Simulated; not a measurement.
Structure from Materials Project entry mp-21005 (possibly hypothetical), not relaxed further. The listed cell was then made from it by scaling, straining or moving an atom.

GdIn: DFT, PBEsol, PAW with the program's default frozen-core files, scalar-relativistic. What sets it apart from a plain run of this crystal: equal xy, yz and zx engineering shear strains of +3 %.

Command: `dft run input.yaml --threads 1 --pin off --max-ram 3072MiB --backend cpu --events-out ev --progress --plain --runs-dir out` The run took 23 s on 1 thread of Arm Neoverse V1, with other jobs on the host.

```yaml
crystal:
  lattice:
    - [3.79965897, 0.0569948846, 0.0569948846]
    - [0.0569948846, 3.79965897, 0.0569948846]
    - [0.0569948846, 0.0569948846, 3.79965897]
  atoms:
    - { symbol: Gd, position: [0.0, 0.0, 0.0], spin: 7.0 }
    - { symbol: In, position: [0.5, 0.5, 0.5] }
magnetization:
  spin_polarized: true
kpoints:
  mp_grid: { grid: [9, 9, 9] }
scf:
  occupations: { method: fermi_dirac, width: 0.05 }
hamiltonian:
  xc: pbesol
  pseudopotentials: { kind: paw }
output:
  forces: true
  stress: true
  eigenvalues: true
  efg: { contact_densities: true }
```

Output (standing set-up lines are left out):

```
Crystal: 2 atoms, lattice volume = 54.821 Å³
Basis set: ecut = 420 eV, 1063 PW (Γ), exchange–correlation on 54×54×54 points (8 copies of the dense FFT grid, shifted against one another)
Symmetry: 12 space group operations
Space group: R-3m (ITA 166), of the structure as read, at distance tolerance 3.8e-5 Å
Magnetic group: BNS 166.97 (UNI 1327), of the structure as read, at distance tolerance 3.8e-5 Å
k-points: 85 of 729
iter 1 solved again at ethr=1.28e-3 eV; its pass at ethr=3.10e-3 eV (dr2=3.98e-1 eV) is discarded
SCF iter   1: F=—  HF=-14754.365980 eV  |F-HF|=—  |Δ(HF+E_count)|=         —  Δρ=2.32e-2 (↑1.10e-2 ↓2.32e-2)  dr2=3.98e-1  dr2_m=8.64e-2  M=7.065 μB ∫|m|=7.093 μB  β_m=0.30  ethr=1.28e-3  ⟨swp⟩=1.0  Hψ=20645  notcnv=0
Mixer restart at iter 1: flushing history
preconditioner: auto → Kerker (q_TF=auto, 2.481 Å⁻¹)  [metal: Δε(μ)=0.001 eV  Ē_g=12.171 eV  σ=0.050 eV  W_gap=0.01  n_scr=18 (ndim 8)  ℏωp=27.0 eV  f_vac=0.000  D(μ)=2.74/eV (n_scr^D=26)]
spin=Collinear: Kerker preconditioning applied to the charge; magnetization (m = ρ↑ − ρ↓) channel mixes plain (no charge-response kernel on spin).
SCF iter   2: F=—  HF=-14754.359586 eV  |F-HF|=—  |Δ(HF+E_count)|=   6.39e-3  Δρ=1.90e-2 (↑8.30e-3 ↓1.90e-2)  dr2=2.45e-1  dr2_m=6.01e-2  M=7.086 μB ∫|m|=7.120 μB  β_m=0.60  ethr=1.28e-3  ⟨swp⟩=1.8  Hψ=4362  notcnv=0
SCF iter   3: F=—  HF=-14754.420009 eV  |F-HF|=—  |Δ(HF+E_count)|=   6.04e-2  Δρ=6.34e-3 (↑2.00e-3 ↓6.34e-3)  dr2=3.11e-2  dr2_m=6.05e-3  M=7.176 μB ∫|m|=7.234 μB  β_m=0.75  ethr=7.90e-4  ⟨swp⟩=3.0  Hψ=9893  notcnv=0
SCF iter   4: F=—  HF=-14754.429371 eV  |F-HF|=—  |Δ(HF+E_count)|=   9.36e-3  Δρ=1.02e-3 (↑9.53e-4 ↓1.02e-3)  dr2=1.16e-3  dr2_m=6.03e-5  M=7.210 μB ∫|m|=7.283 μB  β_m=0.86  ethr=1.00e-4  ⟨swp⟩=2.9  Hψ=8941  notcnv=0
SCF iter   5: F=—  HF=-14754.430198 eV  |F-HF|=—  |Δ(HF+E_count)|=   8.27e-4  Δρ=4.79e-4 (↑4.79e-4 ↓3.38e-4)  dr2=4.32e-4  dr2_m=1.20e-5  M=7.212 μB ∫|m|=7.286 μB  β_m=0.86  ethr=3.75e-6  ⟨swp⟩=2.0  Hψ=7525  notcnv=0
SCF iter   6: F=—  HF=-14754.429779 eV  |F-HF|=—  |Δ(HF+E_count)|=   4.19e-4  Δρ=1.99e-4 (↑1.99e-4 ↓1.57e-4)  dr2=4.71e-5  dr2_m=4.93e-7  M=7.211 μB ∫|m|=7.284 μB  β_m=0.93  ethr=1.39e-6  ⟨swp⟩=2.0  Hψ=7316  notcnv=0
SCF iter   7: F=—  HF=-14754.429778 eV  |F-HF|=—  |Δ(HF+E_count)|=   8.41e-7  Δρ=4.05e-5 (↑3.59e-5 ↓4.05e-5)  dr2=2.52e-6  dr2_m=2.72e-7  M=7.210 μB ∫|m|=7.283 μB  β_m=0.96  ethr=1.52e-7  ⟨swp⟩=2.0  Hψ=6345  notcnv=0
SCF iter   8: F=—  HF=-14754.429778 eV  |F-HF|=—  |Δ(HF+E_count)|=   1.57e-7  Δρ=1.12e-5 (↑1.12e-5 ↓9.34e-6)  dr2=2.90e-7  dr2_m=3.64e-9  M=7.210 μB ∫|m|=7.283 μB  β_m=0.98  ethr=8.13e-9  ⟨swp⟩=2.0  Hψ=6548  notcnv=0
SCF iter   9: F=—  HF=-14754.429778 eV  |F-HF|=—  |Δ(HF+E_count)|=   5.89e-8  Δρ=3.00e-6 (↑9.49e-7 ↓3.00e-6)  dr2=5.86e-9  dr2_m=1.32e-9  M=7.210 μB ∫|m|=7.283 μB  β_m=0.99  ethr=9.35e-10  ⟨swp⟩=2.1  Hψ=6074  notcnv=0
SCF iter  10: F=-14754.429778 eV  HF=-14754.429778 eV  |F-HF|=2.11e-9  |Δ(HF+E_count)|=   1.57e-8  Δρ=2.35e-6 (↑4.66e-7 ↓2.35e-6)  dr2=3.14e-9  dr2_m=6.29e-10  M=7.210 μB ∫|m|=7.283 μB  ethr=1.89e-11  ⟨swp⟩=2.1  Hψ=13139  notcnv=0
SCF 1 converged in 10 iterations: F = -14754.429778 eV  dr2 = 3.14e-9
  greatest PAW one-centre occupation: 0.999 electrons in one spin orbital (limit 2), on the Gd atom at site 0 (counted from 0), in its partial waves of l = 0
SCF converged after 10 iterations
Magnetization: 7.2102 μB (19.1051 up, 11.8949 down)
Absolute magnetization: 7.2819 μB (∫|ρ↑−ρ↓|, with the PAW one-centre terms)
Spin contamination: 0.0420 ħ² per cell (⟨S²⟩ above its minimum at these occupations)
Per-site moments (μB) at R_I (Å): [(7.055826056661516, 1.3439363638700244), (-0.02744773586580663, 1.3439363638700244)]
Free energy (F): -14754.429778 eV
Harris-Foulkes:  -14754.429778 eV  (|F-HF|=2.11e-9)
Internal energy: -14754.417286 eV  (E = F + TS)
E sigma→0 (E₀):  -14754.423532 eV
Entropy (-TS):   -0.012492 eV (-6.246 meV/atom)
Fermi energy:    12.366593 eV
--- Per-component energies (eV) ---
  E_band       = -25.428736
  E_kinetic    = 644.730450
  E_local      = -3077.361476  (includes V_loc(G=0)·N_el)
  E_nonlocal   = 662.166820
  E_hartree    = 1252.646933
  E_xc         = -445.055816
  E_vxc        = -352.165164  (∫ρ·V_xc dr)
  E_paw        = -10430.841101  (= ΣΔE_a)
  E_vpaw       = -408.090405  (= ΣTr[D̂ρ^β])
  E_aug_tail   = 0.000026  (compensation charges beyond the density's cutoff)
  E_ewald      = -3361.600193
  E_core_change = 0.897073  (= ΣΔE_core)
  E_smearing   = -0.012492  (= −TS)
  E_closure    = -0.000000  (closes the sum)
  Σ components = -14754.429778   (vs F -14754.429778, Δ=0.00e0)
--- Forces (eV/Å), atoms counted from 1 ---
  atom   1  Gd    -0.00000000    -0.00000000     0.00000000
  atom   2  In     0.00000000     0.00000000     0.00000000
  max |Σ_I F_I| component: 1.26e-29 eV/Å
--- Stress (GPa, compression-positive) ---
       -2.190307      -1.026246      -1.026246
       -1.026246      -2.190307      -1.026246
       -1.026246      -1.026246      -2.190307
  P = ⅓ Tr σ = -2.1903 GPa (-21.903 kbar)
--- PAW observables at the nuclei: V_zz in 10²¹ V/m², potentials from the cell's mean, atoms counted from 1 ---
  atom   1  Gd V_zz =    +2.140654   η = 0.0000   by run symmetry: allowed
            electrostatic potential = -11777.505854 V   contact ρ = 3977464.165691 e/Å³   contact ρ_s (e/Å³): all electrons +6.178551, valence +76.129596
  atom   2  In V_zz =    +1.635537   η = 0.0000   by run symmetry: allowed
            electrostatic potential = -7942.092445 V   contact ρ = 1131393.966655 e/Å³   contact ρ_s (e/Å³): all electrons -3.753087, valence -3.711872
--- Band table (eV; the first three rows and the last of 170) ---
  k-point 0 ↑: bands = ["-32.9034", "-10.2602", "-10.2602", "-10.2453", "-1.9168", "-1.9168", "-1.8491", "-1.8491", "-1.8209", "4.4070", "7.6986", "7.7008", "7.7008", "7.7085", "7.7085", "7.7191", "7.7592", "11.7056", "11.7056", "15.4890", "15.4890", "15.5534", "15.7307"]
  k-point 1 ↑: bands = ["-32.9022", "-10.2872", "-10.2583", "-10.2470", "-1.9152", "-1.9022", "-1.8502", "-1.8488", "-1.8226", "4.5705", "7.6933", "7.7018", "7.7042", "7.7079", "7.7115", "7.7205", "7.7589", "11.5956", "11.7483", "14.5491", "14.6850", "14.9719", "15.7728"]
  k-point 2 ↑: bands = ["-32.8989", "-10.3633", "-10.2533", "-10.2425", "-1.9112", "-1.8660", "-1.8530", "-1.8482", "-1.8262", "5.0438", "7.6773", "7.7027", "7.7063", "7.7131", "7.7227", "7.7282", "7.7584", "10.9181", "11.8602", "13.6885", "13.8883", "14.7808", "15.7877"]
  k-point 84 ↓: bands = ["-29.7862", "-8.1915", "-8.1910", "-8.1867", "-1.8771", "-1.8690", "-1.8642", "-1.7383", "-1.7381", "8.8503", "10.0705", "10.1987", "10.9097", "12.8048", "12.8071", "12.8136", "12.8877", "12.8913", "12.8951", "13.1774", "16.3861", "16.6571", "16.8289"]
```

Where the f shell is localised, expect the real compound to differ from this run without U.

The magnetic state is the one reached from the start moments; no search over orders was made, so it needn't be the ground state.
